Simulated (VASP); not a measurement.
# HfB (Fm-3m) in VASP: notebook

The runs below take HfB through single point, with PBE.

All numbers are computed with VASP 6.6.1; they aren't measurements. Logs are shortened: lines on timing, memory, paths and dates and some standing lists are left out, and cuts for length are marked.

### Step 1. The crystal as given

It takes space group Fm-3m (No. 225, cubic). The conventional cell has a = 4.620 Å, b = 4.620 Å, c = 4.620 Å, α = 90.00°, β = 90.00°, γ = 90.00°. Hf (site symmetry m-3m) has 6 B at 2.31 Å as nearest neighbours. B (site symmetry m-3m) is surrounded by 6 Hf at 2.31 Å.

### Step 2. Single point, PBE

Input file INCAR:

```
SYSTEM = HfB
  PREC = Accurate
  ENCUT = 460
  EDIFF = 1E-7
  ISMEAR = 0
  SIGMA = 0.05
  LREAL = .FALSE.
  LASPH = .TRUE.
  NELM = 100
  ALGO = Normal
  ISIF = 2
  LWAVE = .FALSE.
  LCHARG = .FALSE.
  GGA = PE
  ADDGRID = .FALSE.
```

Input file KPOINTS:

```
Automatic mesh
0
G
  11 11 11
  0 0 0
```

Input file POSCAR:

```
HfB
1.0
    0.0000000000      2.3100000000      2.3100000000
    2.3100000000      0.0000000000      2.3100000000
    2.3100000000      2.3100000000      0.0000000000
Hf B
1 1
Direct
    0.5000000000      0.5000000000      0.5000000000
    0.0000000000      0.0000000000      0.0000000000
```

Potentials or basis: VASP PAW PBE potentials, release 64 (Hf_pv, B_s).

Run with:

```
> cat potpaw_PBE.64/Hf_pv/POTCAR potpaw_PBE.64/B_s/POTCAR > POTCAR
> mpirun -np 1 vasp_std > vasp.out
```

OUTCAR:

```text
SYSTEM = HfB
   PREC = Accurate
   ENCUT = 460
   EDIFF = 1E-7
   ISMEAR = 0
   LREAL = .FALSE.
   LASPH = .TRUE.
   NELM = 100
   ISIF = 2
   GGA = PE

 Found     56 irreducible k-points:

 Following reciprocal coordinates:
            Coordinates               Weight
  0.000000  0.000000  0.000000      1.000000
  0.090909  0.000000  0.000000      8.000000
  0.181818  0.000000  0.000000      8.000000
  0.272727  0.000000  0.000000      8.000000
  0.363636  0.000000  0.000000      8.000000
  0.454545  0.000000  0.000000      8.000000
   k-points           NKPTS =     56   k-points in BZ     NKDIM =     56   number of bands    NBANDS=     10
   number of dos      NEDOS =    301   number of ions     NIONS =      2
   total plane-waves  NPLWV =  13824
   dimension x,y,z NGX =    24 NGY =   24 NGZ =   24
   dimension x,y,z NGXF=    48 NGYF=   48 NGZF=   48
   ions per type =               1   1
   NGX,Y,Z   is equivalent  to a cutoff of  12.21, 12.21, 12.21 a.u.
   NGXF,Y,Z  is equivalent  to a cutoff of  24.43, 24.43, 24.43 a.u.
 SYSTEM =  HfB
   PREC   = accura    normal or accurate (medium, high low for compatibility)
   ISTART =      0    job   : 0-new  1-cont  2-samecut
   ICHARG =      2    charge: 1-file 2-atom 10-const
   ISPIN  =      1    spin polarized calculation?
   LNONCOLLINEAR =      F non collinear calculations
   LSORBIT =      F    spin-orbit coupling
   LASPH  =      T    aspherical Exc in radial PAW
   ENCUT  =  460.0 eV  33.81 Ry    5.81 a.u.   5.71  5.71  5.71*2*pi/ulx,y,z
   NELM   =    100;   NELMIN=  2; NELMDL= -5     # of ELM steps
   EDIFF  = 0.1E-06   stopping-criterion for ELM
   LREAL  =      F    real-space projection
   EDIFFG = 0.1E-05   stopping-criterion for IOM
   NSW    =      0    number of steps for IOM
   IBRION =     -1    ionic relax: 0-MD 1-quasi-New 2-CG
   NFREE  =      0    steps in history (QN), initial steepest desc. (CG)
   ISIF   =      2    stress and relaxation
   ISYM   =      2    0-nonsym 1-usesym 2-fastsym
   POTIM  = 0.5000    time-step for ionic-motion
   TEBEG  =    0.0;   TEEND  =   0.0 temperature during run
   PSTRESS=    0.0 pullay stress
   NELECT =      13.0000    total number of electrons
   NUPDOWN=      -1.0000    fix difference up-down
   EMIN   =  10.00;   EMAX   =-10.00  energy-range for DOS
   EFERMI =   0.00;   METHOD = LEGACY
   ISMEAR =     0;   SIGMA  =   0.05  broadening in eV -4-tet -1-fermi 0-gaus
   EFERMI_NEDOS =   21; number of points for ismear=-14 and -15
   IALGO  =     38    algorithm
   IMIX   =      4    mixing-type and parameters
     AMIX     =   0.40;   BMIX     =  1.00
     AMIX_MAG =   1.60;   BMIX_MAG =  1.00
  volume/ion in A,a.u.               =      12.33        83.18
  Fermi-wavevector in a.u.,A,eV,Ry     =   1.322617  2.499383 23.800871  1.749315
  Thomas-Fermi vector in A             =   2.452285
   LORBIT       =      0    0 simple, 1 ext, 2 COOP (PROOUT), +10 PAW based schemes
   GGA     = PE    functional components
   LHFCALC =     F    Hartree Fock is set to
   AEXX    =    0.0000 exact exchange contribution
   IVDW    =     0    specifies the selected vdW correction
   LEPSILON=     F    determine dielectric tensor
   LRPA    =     F    only Hartree local field effects (RPA)
 non-spin polarized calculation
 Gauss-broadening in eV      SIGMA  =   0.05
  energy-cutoff  :      460.00
  volume of cell :       24.65
 maximum number of plane-waves:       564
   NGX = 11   NGY = 11   NGZ = 11

 number of electron      13.0000002 magnetization

 Free energy of the ion-electron system (eV)
  ---------------------------------------------------
  ext. energy  EPLUGINS =         0.00000000
  ---------------------------------------------------
  free energy    TOTEN  =       -17.14575734 eV

  energy without entropy =      -17.14366949  energy(sigma->0) =      -17.14471341

 E-fermi :   5.7948     XC(G=0): -12.2679

 val. band max:        5.7753458898   @ k =   0.1818   0.0000   0.0000
 cond. band min:       5.8153430323   @ k =  -0.3636   0.3636   0.0000
 fundamental gap:      0.0399971425
 Fermi energy:         5.7948227204

 k-point     1 :       0.0000    0.0000    0.0000
  band No.  band energies     occupation
      1     -22.5672      2.00000
      2     -22.5672      2.00000
      3     -22.5672      2.00000
      4      -3.8465      2.00000
      5       7.9332      0.00000
      6       7.9332      0.00000
      7       7.9332      0.00000
      8       9.6819      0.00000
      9       9.6819      0.00000
     10       9.6819      0.00000

 k-point     2 :       0.0909    0.0000    0.0000
  band No.  band energies     occupation
      1     -22.6293      2.00000
      2     -22.5734      2.00000
      3     -22.5734      2.00000
      4      -3.6074      2.00000
      5       7.1473      0.00000
      6       7.6566      0.00000
      7       7.6566      0.00000
      8       8.6697      0.00000
      9       8.6697      0.00000
     10      10.0886      0.00000

 k-point     3 :       0.1818    0.0000    0.0000
  band No.  band energies     occupation
      1     -22.7921      2.00000
      2     -22.5902      2.00000
      3     -22.5902      2.00000
      4      -2.9307      2.00000
      5       5.7753      1.41829
      6       6.4954      0.00000
      7       6.4954      0.00000
      8       9.0839      0.00000
      9       9.0839      0.00000
     10      10.5604      0.00000

 k-point     4 :       0.2727    0.0000    0.0000
  band No.  band energies     occupation
      1     -22.9976      2.00000
      2     -22.6120      2.00000
      3     -22.6120      2.00000
      4      -1.9274      2.00000
      5       4.3912      2.00000
      6       5.4663      2.00000
      7       5.4663      2.00000
      8      10.0330      0.00000
      9      10.0330      0.00000
     10      11.0146      0.00000

 k-point     5 :       0.3636    0.0000    0.0000
  band No.  band energies     occupation
      1     -23.1795      2.00000
      2     -22.6318      2.00000
      3     -22.6318      2.00000
      4      -0.7506      2.00000
      5       3.1080      2.00000
      6       4.7586      2.00000
      7       4.7586      2.00000
      8      11.1901      0.00000
      9      11.1901      0.00000
     10      11.7246      0.00000

 k-point     6 :       0.4545    0.0000    0.0000
  band No.  band energies     occupation
      1     -23.2846      2.00000
      2     -22.6436      2.00000
      3     -22.6436      2.00000
      4       0.4008      2.00000
      5       1.9667      2.00000
      6       4.4003      2.00000
      7       4.4003      2.00000
      8      12.1232      0.00000
      9      12.1232      0.00000
     10      12.8529      0.00000

 [... further k-points ...]

------------------------ aborting loop because EDIFF is reached ----------------------------------------

  FORCE on cell =-STRESS in cart. coord.  units (eV):
  Direction    XX          YY          ZZ          XY          YZ          ZX
  --------------------------------------------------------------------------------------
  -------------------------------------------------------------------------------------
  Total        4.7039108      4.7039108      4.7039108      0.0000000     -0.0000000      0.0000000
  in kB      305.7058333    305.7058333    305.7058333      0.0000000     -0.0000000      0.0000000
  external PRESSURE =     305.7058333 kB  Pullay stress =       0.0000000 kB

 VOLUME and BASIS-vectors are now :
 -----------------------------------------------------------------------------
  energy-cutoff  :      460.00
  volume of cell :       24.65
      direct lattice vectors                 reciprocal lattice vectors
     0.000000000  2.310000000  2.310000000    -0.216450216  0.216450216  0.216450216
     2.310000000  0.000000000  2.310000000     0.216450216 -0.216450216  0.216450216
     2.310000000  2.310000000  0.000000000     0.216450216  0.216450216 -0.216450216

 POSITION                                       TOTAL-FORCE (eV/Angst)
 -----------------------------------------------------------------------------------
      2.31000      2.31000      2.31000         0.000000      0.000000     -0.000000
      0.00000      0.00000      0.00000        -0.000000     -0.000000      0.000000
 -----------------------------------------------------------------------------------
    total drift:                                0.000000     -0.000000      0.000000

  FREE ENERGIE OF THE ION-ELECTRON SYSTEM (eV)
  ---------------------------------------------------
  free  energy   TOTEN  =       -17.1457573365 eV

  energy  without entropy=      -17.1436694902  energy(sigma->0) =      -17.14471341
```

It took 4.9 s on 1 thread of Intel Xeon 6975P-C (Granite Rapids), shared host; peak memory 0.14 GiB.

The run converged, but some of its settings lie outside the range that counts as converged, so its numbers aren't taken as properties of the crystal.

Results:

```yaml
Free_energy: -17.1458 eV
Pressure: 30.6 GPa
Band_gap_on_the_k_mesh: none (metal or under the smearing width)
```

Caveat: the pressure on the cell as given is tens of GPa.

### Step 3. Single point, PBE

INCAR is that of step 2.

KPOINTS is that of step 2.

Input file POSCAR:

```
HfB
1.0
    0.0000000000      2.3100000000      2.3100000000
    2.3100000000      0.0000000000      2.3100000000
    2.3100000000      2.3100000000      0.0000000000
Hf B
1 1
Direct
    0.5151560000      0.4972490000      0.5170180000
   -0.0078840000     -0.0130770000      0.0248910000
```

Potentials or basis: VASP PAW PBE potentials, release 64 (Hf_pv, B_s).

Run with:

```
> cat potpaw_PBE.64/Hf_pv/POTCAR potpaw_PBE.64/B_s/POTCAR > POTCAR
> mpirun -np 1 vasp_std > vasp.out
```

It took 36 s on 1 thread of Intel Xeon 6975P-C (Granite Rapids), shared host; peak memory 0.28 GiB.

These settings aren't checked as converged: the numbers below hold their error.

Results:

- Free energy: -17.1050 eV
- Pressure: 31.0 GPa
- Largest force: 0.967 eV/Å
- Band gap on the k mesh: none (metal or under the smearing width)

### Step 4. Single point, PBE

Edit INCAR of step 3 so:

```diff
@@ -5,3 +5,3 @@
   ISMEAR = 0
-  SIGMA = 0.05
+  SIGMA = 0.02
   LREAL = .FALSE.
```

KPOINTS is that of step 3.

Input file POSCAR:

```
HfB
1.0
    0.0000000000      2.3100000000      2.3100000000
    2.3100000000      0.0000000000      2.3100000000
    2.3100000000      2.3100000000      0.0000000000
Hf B
1 1
Direct
    0.5000000000      0.5000000000      0.5000000000
    0.0000000000      0.0000000000      0.0000000000
```

Run with:

```
> cat potpaw_PBE.64/Hf_pv/POTCAR potpaw_PBE.64/B_s/POTCAR > POTCAR
> mpirun -np 1 vasp_std > vasp.out
```

It took 4.9 s on 1 thread of Intel Xeon 6975P-C (Granite Rapids), shared host; peak memory 0.14 GiB.

These settings aren't checked as converged: the numbers below hold their error.

Results:

| Quantity | Value |
| --- | --- |
| Free energy | -17.1448 eV |
| Pressure | 30.5 GPa |
| Band gap on the k mesh | none (metal or under the smearing width) |

Caveat: the pressure on the cell as given is tens of GPa.

### Step 5. Single point, PBE

INCAR is that of step 4.

KPOINTS is that of step 4.

Input file POSCAR:

```
HfB
1.0
    0.0000000000      2.3100000000      2.3100000000
    2.3100000000      0.0000000000      2.3100000000
    2.3100000000      2.3100000000      0.0000000000
Hf B
1 1
Direct
    0.5151560000      0.4972490000      0.5170180000
   -0.0078840000     -0.0130770000      0.0248910000
```

Run with:

```
> cat potpaw_PBE.64/Hf_pv/POTCAR potpaw_PBE.64/B_s/POTCAR > POTCAR
> mpirun -np 1 vasp_std > vasp.out
```

Wall time 40 s (1 thread of Intel Xeon 6975P-C (Granite Rapids), shared host); peak memory 0.28 GiB.

These settings aren't checked as converged: the numbers below hold their error.

Results:

| Quantity | Value |
| --- | --- |
| Free energy | -17.1045 eV |
| Pressure | 31.1 GPa |
| Largest force | 0.969 eV/Å |
| Band gap on the k mesh | none (metal or under the smearing width) |
